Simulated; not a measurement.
Cell and atoms are relaxed with the symmetry kept. Start:

```cif
data_structure
_symmetry_space_group_name_H-M 'P 1'
_symmetry_Int_Tables_number 1
_cell_length_a 5.6166
_cell_length_b 5.6166
_cell_length_c 5.6166
_cell_angle_alpha 55.259
_cell_angle_beta 55.259
_cell_angle_gamma 55.259
_cell_volume 111.48
loop_
_atom_site_label
_atom_site_type_symbol
_atom_site_fract_x
_atom_site_fract_y
_atom_site_fract_z
_atom_site_occupancy
Li1 Li 0.35636 0.35636 0.35636 1
Li2 Li 0.64364 0.64364 0.64364 1
Nb1 Nb 0.14393 0.14393 0.14393 1
Nb2 Nb 0.85607 0.85607 0.85607 1
O1 O 0.56142 0.95654 0.21500 1
O2 O 0.21500 0.56142 0.95654 1
O3 O 0.95654 0.21500 0.56142 1
O4 O 0.43858 0.04346 0.78500 1
O5 O 0.78500 0.43858 0.04346 1
O6 O 0.04346 0.78500 0.43858 1
```

These are results of DFT r2SCAN, scalar-relativistic, plane waves, PAW, not measurements.

Settings: cutoff 500 eV, Γ-centred mesh 6×6×6 on the computed 10-atom cell, Gaussian smearing of 0.02 eV; no spin polarisation.

Q: What does it relax to?

A: The volume goes down by 0.01 Å³/atom to 11.14 Å³/atom, and the energy changes by under 0.1 meV/atom. Final structure:
```
Li Nb O
1.0
     2.60451    1.50371    4.73865
    -2.60451    1.50371    4.73865
     0.00000   -3.00742    4.73865
Li Nb O
2 2 6
Cartesian
  0.0000 0.0000 5.0705
  0.0000 0.0000 9.1454
  0.0000 0.0000 2.0439
  0.0000 0.0000 12.1720
  -1.0271 1.6338 8.2136
  -0.9014 -1.7064 8.2136
  1.9285 0.0726 8.2136
  1.0271 -1.6338 6.0024
  0.9014 1.7064 6.0024
  -1.9285 -0.0726 6.0024
```

This form isn't the usual stable structure of the compound.

Time and hardware: a run of the r2SCAN cell relaxation behind this (10 atoms in its input) took 48 s of wall time on 2 threads of AMD EPYC 7R43 (Zen 3), with a peak memory of 0.96 GiB. Command: `dft run input.yaml --threads 2 --pin off --max-ram 5120MiB --backend cpu --events-out ev --progress --plain --runs-dir out`. The host was shared, so the time is rough. The program was a development build.
